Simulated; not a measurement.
Relax this structure to zero stress and force, keeping its symmetry:

```cif
data_structure
_symmetry_space_group_name_H-M 'P-6m2'
_symmetry_Int_Tables_number 187
_cell_length_a 3.2922
_cell_length_b 3.2922
_cell_length_c 5.4749
_cell_angle_alpha 90.000
_cell_angle_beta 90.000
_cell_angle_gamma 120.000
_cell_volume 51.39
loop_
_atom_site_label
_atom_site_type_symbol
_atom_site_symmetry_multiplicity
_atom_site_Wyckoff_symbol
_atom_site_fract_x
_atom_site_fract_y
_atom_site_fract_z
_atom_site_occupancy
Cd1 Cd 1 b 0.00000 0.00000 0.50000 1
In1 In 1 e 0.66667 0.33333 0.00000 1
```

All numbers below come from an electronic-structure code, DFT PBE+D3(BJ), scalar-relativistic, plane waves, PAW.

Cutoff 420 eV; k points 18×18×8 on the computed 2-atom cell (Γ-centred); Gaussian smearing, width 0.10 eV; no spin polarisation.

Question: What does it relax to?

Answer: The volume decreases by 1.56 Å³/atom to 24.13 Å³/atom, and the energy falls by 11.9 meV/atom. Final structure:
```yaml
crystal:
  lattice:
    - [3.22234, 0.00000, 0.00000]
    - [-1.61117, 2.79063, 0.00000]
    - [0.00000, 0.00000, 5.36707]
  atoms:
    - { symbol: Cd, position: [0.00000, 0.00000, 0.50000] }
    - { symbol: In, position: [0.66667, 0.33333, 0.00000] }
```

Course of the relaxation (steps run on the plane waves of an earlier cell, and the basis is chosen afresh near the end, so energy and pressure can step there; trial steps that raised the energy were taken back; energies are free energies):

```csv
step,E − E_final (meV/atom),P (GPa),V (Å³/atom)
1,11.9,-2.28,25.70
2,-0.2,-0.37,24.35
3,-0.5,0.06,24.10
4,-0.5,0.00,24.13
5,0.0,0.00,24.13
```

Cost: 1 run of about 1.1 core-minutes, on Intel Xeon Platinum 8488C (Sapphire Rapids) (shared hosts).